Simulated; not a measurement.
**What moves the field gradients of InBiO₃?**

Cell of run 1: an entry of the Crystallography Open Database (COD).

```cif
data_structure
_symmetry_space_group_name_H-M 'P 1'
_symmetry_Int_Tables_number 1
_cell_length_a 5.9546
_cell_length_b 8.3864
_cell_length_c 5.6018
_cell_angle_alpha 90.000
_cell_angle_beta 90.000
_cell_angle_gamma 90.000
_cell_volume 279.74
loop_
_atom_site_label
_atom_site_type_symbol
_atom_site_fract_x
_atom_site_fract_y
_atom_site_fract_z
_atom_site_occupancy
In1 In 0.00000 0.00000 0.50000 1
In2 In 0.50000 0.00000 0.00000 1
In3 In 0.50000 0.50000 0.00000 1
In4 In 0.00000 0.50000 0.50000 1
Bi5 Bi 0.05998 0.75000 0.00860 1
Bi6 Bi 0.44002 0.25000 0.50860 1
Bi7 Bi 0.55998 0.75000 0.49140 1
Bi8 Bi 0.94002 0.25000 0.99140 1
O9 O 0.17400 0.44100 0.18600 1
O10 O 0.32600 0.55900 0.68600 1
O11 O 0.67400 0.05900 0.31400 1
O12 O 0.82600 0.94100 0.81400 1
O13 O 0.82600 0.55900 0.81400 1
O14 O 0.67400 0.44100 0.31400 1
O15 O 0.32600 0.94100 0.68600 1
O16 O 0.17400 0.05900 0.18600 1
O17 O 0.94200 0.75000 0.37900 1
O18 O 0.55800 0.25000 0.87900 1
O19 O 0.44200 0.75000 0.12100 1
O20 O 0.05800 0.25000 0.62100 1
```

Atoms are numbered from 1 in the order listed; like atoms form one site, named after its first atom.

Relaxed positions (PBE, cell held):

```
CELL_PARAMETERS angstrom
5.95462 0.00000 0.00000
0.00000 8.38640 0.00000
0.00000 0.00000 5.60185
ATOMIC_POSITIONS crystal
In 0.00000 0.00000 0.50000
In 0.50000 0.00000 0.00000
In 0.50000 0.50000 0.00000
In 0.00000 0.50000 0.50000
Bi 0.04374 0.75000 0.98644
Bi 0.45626 0.25000 0.48644
Bi 0.54374 0.75000 0.51356
Bi 0.95626 0.25000 0.01356
O 0.18540 0.43956 0.17359
O 0.31460 0.56044 0.67359
O 0.68540 0.06044 0.32641
O 0.81460 0.93956 0.82641
O 0.81460 0.56044 0.82641
O 0.68540 0.43956 0.32641
O 0.31460 0.93956 0.67359
O 0.18540 0.06044 0.17359
O 0.95371 0.75000 0.36972
O 0.54629 0.25000 0.86972
O 0.45371 0.75000 0.13028
O 0.04629 0.25000 0.63028
```

All runs are DFT with the program (plane waves and PAW, scalar-relativistic unless spin–orbit coupling is named, Γ-centred meshes, Fermi–Dirac smearing where given) in this cell.

Run 1: PBE, atoms as given; 420 eV, 4×3×5 k-points, smearing 0.02 eV.
Run 2: PBE, atoms relaxed; 420 eV, 4×3×5 k-points, smearing 0.02 eV.
Run 3: r2SCAN, at the relaxed atoms; 500 eV, 4×3×5 k-points, smearing 0.02 eV.

| run | In V_zz (η) | Bi V_zz (η) | O9 V_zz (η) | O17 V_zz (η) |
| --- | --- | --- | --- | --- |
| 1 | -12.10 (0.35) | 18.29 (0.88) | 4.39 (0.94) | -3.38 (0.09) |
| 2 | 4.07 (0.58) | 14.28 (0.59) | -4.96 (0.65) | -5.55 (0.05) |
| 3 | ? | ? | ? | ? |

V_zz in 10²¹ V/m².

Question: Estimate the row of run 3.

Answer: In: 4.19 (0.59); Bi: 15.31 (0.46); O9: -4.98 (0.57); O17: -5.52 (0.13). It lies nearest to run 2, from whose tensors on these sites it differs by 1.66 at most (largest principal value of the difference, on Bi). Taken one at a time, the positions of the atoms (as given or relaxed) move the tensors on these sites by up to 11.17 (largest principal value of the change, on In), the functional (r2SCAN with its higher cutoff) by 1.66 (Bi). On some sites the largest principal value moves to another axis from run to run, and the sign of V_zz can flip with it.

Leaving out spin–orbit coupling shifts gradients on Bi by a few per cent, and by more where contributions nearly cancel. In runs 1, 3 the atoms aren't at the calculated equilibrium (largest force 1.5, 0.25 eV/Å).

Cost: 3 timed runs behind this (inputs of 20 atoms) needed 58 s to 3.7 min of wall time each, on one thread of Arm Neoverse V1. Launch command: `dft run input.yaml --threads 1 --pin off --max-ram 3072MiB --backend cpu --events-out ev --progress --plain --runs-dir out`. The hosts were shared, so the times are rough. The program was a development build.
